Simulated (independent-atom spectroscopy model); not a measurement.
## Mn₃AlC: electron backscattering and penetration

Material: Mn₃AlC, density 5.447 g/cm³ (from a DFT-relaxed cell). Monte Carlo simulation with 6000 electron tracks, free-atom Dirac elastic cross sections and the Joy-Luo stopping power; no straggling, secondaries or channelling.

Beam tilt 0° from the normal.

```
beam (keV)  backscatter coefficient  mean exit energy / beam energy  depth holding 99 % of tracks (nm)  median deposition depth (nm)  radius holding 90 % of exits (nm)
         2                     0.25                            0.66                                 42                            13                                 22
        20                     0.24                            0.65                               1700                           550                                990
        50                     0.23                            0.64                               8000                          2700                               4900
```

Run: 2.4 s of CPU time on 1 thread of Intel(R) Xeon(R) Processor @ 2.60GHz (shared host), peak memory 0.87 GiB.
